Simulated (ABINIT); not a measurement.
Crystal: NdH2.

```
Nd H
1.0
     0.00000    2.73500    2.73500
     2.73500    0.00000    2.73500
     2.73500    2.73500    0.00000
Nd H
1 2
Direct
  0.00000 0.00000 0.00000
  0.75000 0.75000 0.75000
  0.25000 0.25000 0.25000
```

Base run:

| Property | Result |
| --- | --- |
| Program | ABINIT 10.8.3 (patched build) |
| Functional | PBE |
| Potentials or basis | JTH PAW PBE v2.0 |
| Cutoff | 816 eV |
| k mesh | 6 × 6 × 6 |
| Occupations | fermi-dirac, width 0.05 eV |
| Spin | collinear spin, ferromagnetic start |
| Starting moments | [3.0, 0.0, 0.0] μB |

Its results: band gap on the k mesh none (metal or under the smearing width); pressure 1.0 GPa; net moment 3.64 μB per cell; site moments Nd +3.28; H -0.01 μB.

**Question.** After a change of settings the same cell gave: band gap on the k mesh none (metal or under the smearing width); pressure 2.3 GPa; net moment 3.94 μB per cell; site moments Nd +3.38; H -0.01 μB. Which change was it?
A. functional from PBE to PBEsol; k mesh from 6 × 6 × 6 to 5 × 5 × 5
B. functional from PBE to PBEsol
C. functional from PBE to PBEsol; k mesh from 6 × 6 × 6 to 3 × 3 × 3
D. k mesh from 6 × 6 × 6 to 3 × 3 × 3

**Answer.** D.

Caveats: some runs use coarse meshes; the magnetic or orbital state may not be the lowest; spin-orbit coupling is left out, which moves the levels of the heavy elements; without U or exact exchange the f levels are misplaced, which can close gaps and shift moments and volumes.

Timing: 7 timed runs behind this (inputs of 3 atoms) needed 33 s to 1.7 min of wall time each (median 69 s), on one thread of Arm Neoverse V1. For example: PBE single point (3 runs), 33 s to 1.7 min each; PBEsol single point (3 runs), 62 to 99 s each. Launch command: `abinit run.abi > log 2>&1`. Each time covers all that its run computed. The hosts were shared with other jobs, which can slow a run.
